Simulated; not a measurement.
**KMnP: which order of the moments lies lowest**

Which pattern of moments lies lowest in KMnP with PBE? It is held at the cell as deposited in COD.

Computed with an electronic-structure code (DFT, PBE, plane waves, PAW, unless a step's input says otherwise).

### 1 The system as given

It takes space group P4/nmm (No. 129, tetragonal). The conventional cell has a = 4.275 Å, b = 4.275 Å, c = 7.668 Å, α = 90.00°, β = 90.00°, γ = 90.00°. K (site symmetry 4mm) has 5 P at 3.29 to 3.50 Å and 4 Mn at 3.47 Å and 4 K at 3.74 Å as nearest neighbours. Mn (site symmetry -4m2) has 4 P at 2.58 Å as nearest neighbours. P (site symmetry 4mm) has 4 Mn at 2.58 Å and 5 K at 3.29 to 3.50 Å as nearest neighbours.

Coordinates:

```cif
data_structure
_symmetry_space_group_name_H-M 'P4/nmm:1'
_symmetry_Int_Tables_number 129
_cell_length_a 4.2750
_cell_length_b 4.2750
_cell_length_c 7.6680
_cell_angle_alpha 90.000
_cell_angle_beta 90.000
_cell_angle_gamma 90.000
_cell_volume 140.14
loop_
_atom_site_label
_atom_site_type_symbol
_atom_site_symmetry_multiplicity
_atom_site_Wyckoff_symbol
_atom_site_fract_x
_atom_site_fract_y
_atom_site_fract_z
_atom_site_occupancy
K1 K 2 c 0.50000 0.00000 0.64400 1
Mn1 Mn 2 a 0.00000 0.00000 0.00000 1
P1 P 2 c 0.50000 0.00000 0.18800 1
```

### 2 Start: parallel

The input, input.yaml:

```yaml
crystal:
  lattice:
    - [4.275, 0.0, 0.0]
    - [0.0, 4.275, 0.0]
    - [0.0, 0.0, 7.668]
  atoms:
    - { symbol: K, position: [0.5, 0.0, 0.644] }
    - { symbol: K, position: [0.0, 0.5, 0.356] }
    - { symbol: Mn, position: [0.0, 0.0, 0.0], spin: 4.5 }
    - { symbol: Mn, position: [0.5, 0.5, 0.0], spin: 4.5 }
    - { symbol: P, position: [0.5, 0.0, 0.188] }
    - { symbol: P, position: [0.0, 0.5, 0.812] }
  symmetry: { tolerance: 0.0003 }
hamiltonian:
  xc: pbe
  pseudopotentials: { kind: paw }
basis:
  ecutwfc: 420
magnetization:
  spin_polarized: true
scf:
  occupations: { method: fermi_dirac, width: 0.05 }
kpoints:
  mp_grid: { grid: [8, 8, 5], shift: [0, 0, 0] }
output:
  forces: true
  stress: true
  eigenvalues: true
```

Run with:

```sh
dft run input.yaml --threads 2 --pin off --max-ram 5120MiB --backend cpu --events-out ev --progress --plain --runs-dir out
```

Standard output, cut to the lines that bear on the results:

```text
[...]
Pseudopotentials: kind: paw
Pseudopotential: K, paw, valence charge 9, recommended cutoff 420 eV (normal), K.paw
Pseudopotential: Mn, paw, valence charge 15, recommended cutoff 420 eV (normal), Mn.paw
Pseudopotential: P, paw, valence charge 5, recommended cutoff 420 eV (normal), P.paw
Functional definition: PBE
[...]
Crystal: 6 atoms, lattice volume = 140.137 Å³
Basis set: ecut = 420 eV, 2705 PW (Γ), exchange–correlation on 60×60×108 points (8 copies of the dense FFT grid, shifted against one another)
Bands: 41, of which v1, the nominal top of the filled ones, is band 29 counted from 1 (28 counted from 0)
Symmetry: 16 space group operations
Space group: P4/nmm (ITA 129), of the structure as read, at distance tolerance 1.6e-3 Å
Magnetic group: BNS 129.411 (UNI 1071), of the structure as read, at distance tolerance 1.6e-3 Å
k-points: 45 of 320
[...]
Starting moments: Σ|m| = 9 μB on 2 of 6 sites
[...]
SCF iter   1: F=—  HF=-12385.868025 eV  |F-HF|=—  |Δ(HF+E_count)|=         —  Δρ=1.38e-2 (↑1.38e-2 ↓1.26e-2)  dr2=2.35e0  dr2_m=2.33e-2  M=9.287 μB ∫|m|=9.350 μB  β_m=0.30  ethr=3.10e-3  ⟨swp⟩=9.9  Hψ=17449  notcnv=0  defer=5
[...]
spin=Collinear: Kerker preconditioning applied to the charge; magnetization (m = ρ↑ − ρ↓) channel mixes plain (no charge-response kernel on spin).
[...]
SCF iter  12: F=-12386.029965 eV  HF=-12386.029965 eV  |F-HF|=8.94e-9  |Δ(HF+E_count)|=   2.49e-8  Δρ=1.78e-6 (↑1.27e-6 ↓1.78e-6)  dr2=1.44e-8  dr2_m=2.49e-10  M=8.534 μB ∫|m|=8.781 μB  ethr=8.82e-11  ⟨swp⟩=10.8  Hψ=18655  notcnv=0
[...]
WARN: an SCF from antiferromagnetic starting moments (0.00, 0.00, -4.50, 4.50, 0.00, 0.00 Bohr magnetons, atom by atom) was not made, by what the run has read of turns of its moments that order reads lower: the deck asks for what bars it, or types moments that do [...]
SCF converged after 12 iterations
Magnetization: 8.5337 μB (33.2669 up, 24.7331 down)
Absolute magnetization: 8.7821 μB (∫|ρ↑−ρ↓|, with the PAW one-centre terms)
Spin contamination: 0.1644 ħ² per cell (⟨S²⟩ above its minimum at these occupations)
Per-site moments (μB) at R_I (Å): [(0.03703140355981154, 1.3554459749399403), (0.037031403559811535, 1.3554459749399403), (3.7775923649647245, 1.0635039352222082), (3.7775923649647236, 1.0635039352222082), (-0.016274909743051506, 1.0635039352222082), (-0.016274909743051236, 1.0635039352222082)]
Free energy (F): -12386.029965 eV
[...]
E sigma→0 (E₀):  -12386.013572 eV
Entropy (-TS):   -0.032784 eV (-5.464 meV/atom)
Fermi energy:    7.632979 eV
[...]
--- Forces (eV/Å), atoms counted from 1 ---
  atom   1  K      0.00000000     0.00000000     0.00939790
  atom   2  K      0.00000000     0.00000000    -0.00939790
  atom   3  Mn     0.00000000     0.00000000     0.00000000
  atom   4  Mn     0.00000000     0.00000000     0.00000000
  atom   5  P      0.00000000     0.00000000    -0.98184123
  atom   6  P      0.00000000     0.00000000     0.98184123
[...]
--- Stress (GPa, compression-positive) ---
       -2.067266       0.000000       0.000000
        0.000000      -2.067266       0.000000
        0.000000       0.000000      -1.801545
  P = ⅓ Tr σ = -1.9787 GPa (-19.787 kbar)
--- Band table (eV; the first three rows and the last of 90) ---
[...]
```

Wall time 11 s (2 threads of Intel Xeon 6975P-C (Granite Rapids), shared host); peak memory 0.71 GiB.

### 3 Start: signs +−

input.yaml: that of step 2 with these lines changed.

```diff
@@ -9,3 +9,3 @@
     - { symbol: Mn, position: [0.0, 0.0, 0.0], spin: 4.5 }
-    - { symbol: Mn, position: [0.5, 0.5, 0.0], spin: 4.5 }
+    - { symbol: Mn, position: [0.5, 0.5, 0.0], spin: -4.5 }
     - { symbol: P, position: [0.5, 0.0, 0.188] }
@@ -28 +28,5 @@
   eigenvalues: true
+  write_density: true
+  write_potential: true
+  elf: true
+  volumetric_format: npy
```

Run with:

```sh
dft run input.yaml --threads 2 --pin off --max-ram 5120MiB --backend cpu --events-out ev --progress --plain --runs-dir out
```

Standard output, cut to the lines that bear on the results:

```text
[...]
Pseudopotentials: kind: paw
Pseudopotential: K, paw, valence charge 9, recommended cutoff 420 eV (normal), K.paw
Pseudopotential: Mn, paw, valence charge 15, recommended cutoff 420 eV (normal), Mn.paw
Pseudopotential: P, paw, valence charge 5, recommended cutoff 420 eV (normal), P.paw
Functional definition: PBE
[...]
Crystal: 6 atoms, lattice volume = 140.137 Å³
Basis set: ecut = 420 eV, 2705 PW (Γ), exchange–correlation on 60×60×108 points (8 copies of the dense FFT grid, shifted against one another)
Bands: 41, of which v1, the nominal top of the filled ones, is band 29 counted from 1 (28 counted from 0)
Symmetry: 8 space group operations
Space group: P-4m2 (ITA 115), of the structure as read, at distance tolerance 1.6e-3 Å
Magnetic group: BNS 129.418 (UNI 1078), of the structure as read, at distance tolerance 1.6e-3 Å
k-points: 45 of 320 (time reversal used)
[...]
Free energy (F): -12386.979728 eV
[...]
E sigma→0 (E₀):  -12386.979707 eV
Entropy (-TS):   -0.000042 eV (-0.007 meV/atom)
Fermi energy:    7.735779 eV
[...]
--- Forces (eV/Å), atoms counted from 1 ---
  atom   1  K     -0.00000000     0.00000000     0.05436265
  atom   2  K      0.00000000     0.00000000    -0.05436265
  atom   3  Mn     0.00000000     0.00000000     0.00000000
  atom   4  Mn     0.00000000     0.00000000     0.00000000
  atom   5  P      0.00000000     0.00000000    -1.07890956
  atom   6  P     -0.00000000     0.00000000     1.07890956
[...]
--- Stress (GPa, compression-positive) ---
       -3.598350       0.000000      -0.000000
        0.000000      -3.598350       0.000000
        0.000000       0.000000      -2.622484
  P = ⅓ Tr σ = -3.2731 GPa (-32.731 kbar)
--- Band table (eV; the first three rows and the last of 90) ---
[...]
```

Run time: 20 s. Hardware: 2 threads of Intel Xeon 6975P-C (Granite Rapids), shared host; peak memory 0.71 GiB.

### 4 Start: no spin

input.yaml: that of step 3 with these lines changed.

```diff
@@ -8,4 +8,4 @@
     - { symbol: K, position: [0.0, 0.5, 0.356] }
-    - { symbol: Mn, position: [0.0, 0.0, 0.0], spin: 4.5 }
-    - { symbol: Mn, position: [0.5, 0.5, 0.0], spin: -4.5 }
+    - { symbol: Mn, position: [0.0, 0.0, 0.0] }
+    - { symbol: Mn, position: [0.5, 0.5, 0.0] }
     - { symbol: P, position: [0.5, 0.0, 0.188] }
@@ -19,3 +19,3 @@
 magnetization:
-  spin_polarized: true
+  spin_polarized: false
 scf:
@@ -28,5 +28 @@
   eigenvalues: true
-  write_density: true
-  write_potential: true
-  elf: true
-  volumetric_format: npy
```

Run with:

```sh
dft run input.yaml --threads 2 --pin off --max-ram 5120MiB --backend cpu --events-out ev --progress --plain --runs-dir out
```

Standard output, cut to the lines that bear on the results:

```text
[...]
Pseudopotentials: kind: paw
Pseudopotential: K, paw, valence charge 9, recommended cutoff 420 eV (normal), K.paw
Pseudopotential: Mn, paw, valence charge 15, recommended cutoff 420 eV (normal), Mn.paw
Pseudopotential: P, paw, valence charge 5, recommended cutoff 420 eV (normal), P.paw
Functional definition: PBE
[...]
Crystal: 6 atoms, lattice volume = 140.137 Å³
Basis set: ecut = 420 eV, 2705 PW (Γ), exchange–correlation on 60×60×108 points (8 copies of the dense FFT grid, shifted against one another)
Bands: 35, of which v1, the nominal top of the filled ones, is band 29 counted from 1 (28 counted from 0)
Symmetry: 16 space group operations
Space group: P4/nmm (ITA 129), of the structure as read, at distance tolerance 1.6e-3 Å
k-points: 45 of 320
[...]
SCF iter   7: F=-12384.223506 eV  HF=-12384.223506 eV  |F-HF|=7.56e-8  |Δ(HF+E_count)|=   2.59e-8  Δρ=9.42e-6  dr2=9.75e-8  ethr=1.72e-10  ⟨swp⟩=7.4  Hψ=7588  notcnv=0
[...]
SCF converged after 7 iterations
Free energy (F): -12384.223506 eV
[...]
E sigma→0 (E₀):  -12384.179126 eV
Entropy (-TS):   -0.088760 eV (-14.793 meV/atom)
Fermi energy:    7.397251 eV
[...]
--- Forces (eV/Å), atoms counted from 1 ---
  atom   1  K      0.00000000     0.00000000     0.21411470
  atom   2  K      0.00000000     0.00000000    -0.21411470
  atom   3  Mn     0.00000000     0.00000000     0.00000000
  atom   4  Mn     0.00000000     0.00000000    -0.00000000
  atom   5  P      0.00000000     0.00000000    -2.69844387
  atom   6  P      0.00000000     0.00000000     2.69844387
[...]
--- Stress (GPa, compression-positive) ---
      -13.416367       0.000000       0.000000
        0.000000     -13.416367       0.000000
        0.000000       0.000000      -8.858220
  P = ⅓ Tr σ = -11.8970 GPa (-118.970 kbar)
--- Band table (eV; the first three rows and the last of 45) ---
[...]
```

It took 4.6 s on 2 threads of Intel Xeon 6975P-C (Granite Rapids), shared host; peak memory 0.54 GiB.

### 5 The orders side by side

Signs and moments follow the atoms Mn3, Mn4; moments are those inside the atoms' spheres.

| start | moments at the end (μB) | net moment (μB/cell) | above the lowest (meV/atom) | gap on the mesh (eV) | pressure (GPa) |
| --- | --- | --- | --- | --- | --- |
| parallel | +3.78, +3.78 | 8.53 | 161.0 | 0.00 | -2.0 |
| signs +− | +3.76, -3.76 | 0.00 | 0.0 | 0.78 | -3.3 |
| no spin | none | 0.00 | 466.8 | 0.00 | -11.9 |

**Reading.** The lowest end, reached from «signs +−», has moments +3.76, -3.76 μB; the next state with moments, from «parallel», lies 161.0 meV/atom higher. Letting moments form gains 467 meV/atom against the run without spin. A gap opens in «signs +−» alone. The lowest state stands under -3.3 GPa at this fixed cell, so relaxing could change the energy differences. Forces reach 1.1 eV/Å, as the atoms aren't relaxed. Only collinear patterns that fit this cell were tried.
